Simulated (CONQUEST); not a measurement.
CsSnBr3:

```
Cs Sn Br
1.0
     5.83901    0.00000    0.00000
     0.00000    5.83901    0.00000
     0.00000    0.00000    5.83901
Cs Sn Br
1 1 3
Direct
  0.99677 0.99812 0.00564
  0.49643 0.49054 0.51208
  0.50518 0.50677 0.99853
  0.99967 0.50229 0.50192
  0.50775 0.00404 0.51057
```

The cell is a database's computed one.

The cell isn't the ideal one: atoms moved at random, drawn with an rms of 0.05 Å.

Base run:

```yaml
Program: CONQUEST 1.3
Functional: PBE
Potentials_or_basis: PseudoDojo NC PBE, DZ, grid cutoff 120 Ha
k_mesh: 5 × 5 × 5
Occupations: fermi-dirac, width 0.05 eV
Spin: no spin polarisation
```

Its results: band gap on the k mesh 2.00 eV, direct; pressure 1.5 GPa; largest force 0.326 eV/Å.

Problem. The run is repeated on the same cell with these changes: potentials or basis from PseudoDojo NC PBE, DZ, grid cutoff 120 Ha to PseudoDojo NC PBE, DZP, grid cutoff 120 Ha. What comes out?

Solution. Band gap on the k mesh 1.89 eV, direct; pressure 0.7 GPa; largest force 0.149 eV/Å.

Caveats: spin-orbit coupling is left out, which moves the levels of the heavy elements; an odd mesh through Γ misses points on the zone boundary, where band edges often lie; the basis of atomic orbitals isn't converged, which shifts pressures, moduli and gaps; the atomic basis is small (some runs).

Time and hardware: of two timed runs behind this (PBE single point), the shorter needed 34 s of wall time and the longer 82 s, on one thread of Intel Xeon Platinum 8488C (Sapphire Rapids). Launch command: `OMP_NUM_THREADS=1 Conquest`. The hosts were shared, so the times are rough.
